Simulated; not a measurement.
**AlCl₃: PBE and r2SCAN**

```xyz
8
Lattice="2.9634 5.1280 0.0000 2.9634 -5.1280 0.0000 1.9295 0.0000 -5.8513" Properties=species:S:1:pos:R:3 pbc="T T T"
Cl    1.9048    1.8327   -1.3154
Cl    5.9515    1.8327   -4.5360
Cl    5.9515   -1.8327   -4.5360
Cl    1.9048   -1.8327   -1.3154
Cl    2.7653    0.0000   -4.5272
Cl    5.0909    0.0000   -1.3242
Al    2.9634   -3.4235    0.0000
Al    2.9634    3.4235    0.0000
```

First run. Method: PBE, PAW datasets, plane waves to 420 eV, 5×5×5 Γ-centred mesh, fermi-dirac occupations of width 0.012 eV. Spin: none.

Second run. Method: r2SCAN, PAW datasets, plane waves to 500 eV, 5×5×5 Γ-centred mesh, fermi-dirac occupations of width 0.100 eV. Spin: none. Both are single points on the same atoms.

How do the results differ?

The two runs give:

```
                   quantity     PBE  r2SCAN
gap over mesh and path (eV)    5.21    5.88
             pressure (GPa)     2.6     1.0
 formation energy (eV/atom)  -1.541  -1.779
       largest force (eV/Å)    0.22    0.10
     Bader charge of Cl (e)   -0.80   -0.83
     Bader charge of Al (e)   +2.41   +2.48
```

The gap opens by 0.67 eV. The second level makes the bonding more ionic: Al goes from +2.41 to +2.48 e. At this fixed cell the pressure falls by 1.6 GPa, so the second level wants a smaller volume than the first.

Origin of the cell: a database entry at a slightly scaled volume.

Caveats: the cell is not relaxed; formation energies are at zero smearing against the elements' usual phases under the same functional, gases as free molecules; pressure is positive in compression.

Time and hardware: of two timed runs behind this (inputs of 8 atoms), the shorter took 72 s of wall time and the longer 77 s, on one thread (processor not recorded). The program was a development build.
